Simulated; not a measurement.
A (100) slab of TiGe2 (Fddd (No. 70)), 9 planes, outer planes TiGe2 (top) and TiGe2 (bottom), with 27 atoms (Ti9Ge18) in a surface cell of A = 37.226 Å², as cut from the bulk:

```xyz
27
Lattice="6.1022 0.0000 0.0000 -0.1461 6.1005 0.0000 0.0000 0.0000 24.9848" Properties=species:S:1:pos:R:3 pbc="T T T"
Ti    2.9781    3.0502    7.5000
Ge    4.9536    5.0736    7.5000
Ge    1.0026    1.0269    7.5000
Ti   -0.0730    3.0502    8.7481
Ge    4.0537    1.0269    8.7481
Ge    1.9025    5.0736    8.7481
Ti    0.0000    0.0000    9.9962
Ge    1.9755    2.0234    9.9962
Ge    3.9806    4.0771    9.9962
Ti    3.0511    0.0000   11.2443
Ge    0.9295    4.0771   11.2443
Ge    5.0266    2.0234   11.2443
Ti    2.9781    3.0502   12.4924
Ge    4.9536    5.0736   12.4924
Ge    1.0026    1.0269   12.4924
Ti   -0.0730    3.0502   13.7405
Ge    4.0537    1.0269   13.7405
Ge    1.9025    5.0736   13.7405
Ti    0.0000    0.0000   14.9886
Ge    1.9755    2.0234   14.9886
Ge    3.9806    4.0771   14.9886
Ti    3.0511    0.0000   16.2367
Ge    0.9295    4.0771   16.2367
Ge    5.0266    2.0234   16.2367
Ti    2.9781    3.0502   17.4848
Ge    4.9536    5.0736   17.4848
Ge    1.0026    1.0269   17.4848
```

These are results of an electronic-structure code, DFT PBEsol, scalar-relativistic, plane waves, PAW, not measurements. Cutoff 420 eV; k points 6×6×1 on the computed 27-atom cell (Γ-centred); Gaussian smearing, width 0.10 eV; no spin polarisation. The cell repeats along c with a dipole correction in the vacuum.

Against the same 27 atoms in the bulk, the slab as cut lies 9.073 eV higher and the relaxed slab 8.281 eV higher.

(1) Work out the surface energy before and after relaxation.

(2) What is the ideal work of this cut, per area?

Answers

(1) The slab has two faces, so γ = (E_slab − N·E_bulk)/(2A), the mean of both. As cut: 9.073/(2 × 37.226) = 0.1219 eV/Å², and 1 eV/Å² = 16.02 J/m², so γ = 1.95 J/m². Relaxed: 8.281/(2 × 37.226) = 0.1112 eV/Å² = 1.78 J/m². Relaxation recovers 9 % of the cost of cutting.

(2) Griffith's ideal work is 2γ: 3.90 J/m² if the new faces stay rigid, 3.56 J/m² if they relax. One thickness was run, 9 planes, so γ can still shift with it.

Most of the cost of this surface is the breaking of bonds, and shifting the atoms recovers only 9 % of it. The planes are closely spaced and interlocked, and the shortest Ti–Ge and Ge–Ge contacts run between neighbouring planes rather than within them. The cut therefore severs strong Ti d–Ge p and Ge–Ge bonds, not a weakly bound gap between layers. The modest energy gain suggests that the surface atoms strengthen their remaining bonds without forming a substantially new bonding network, while metallic screening probably helps the electrons adjust even before the atoms move.

Because every plane has the bulk composition and the two faces are related by an in-plane twofold axis of the crystal, the mean surface energy as cut is also that of each face, and it needs no choice of Ti or Ge chemical potential. The ideal work is an energy balance between intact and separated crystal, not a fracture strength or a measure of toughness. Whether (100) is the preferred cleavage plane remains open without other orientations for comparison.

Wall times, where recorded: PBEsol single point (2 runs, 6 to 27 atoms), 7.6 s to 2.9 min each on 4 threads of AMD EPYC 7R43 (Zen 3); PBEsol cell relaxation (6 atoms), 6.5 min on one thread of Arm Neoverse V1; PBEsol relaxation (27 atoms), 14 min on 4 threads of AMD EPYC 7R43 (Zen 3). Launch command of the longest: `dft run input.yaml --threads 4 --pin off --max-ram 10240MiB --backend cpu --events-out ev --progress --plain --runs-dir out`. Each time covers all that its run computed. The hosts were shared with other jobs. The program was a development build.
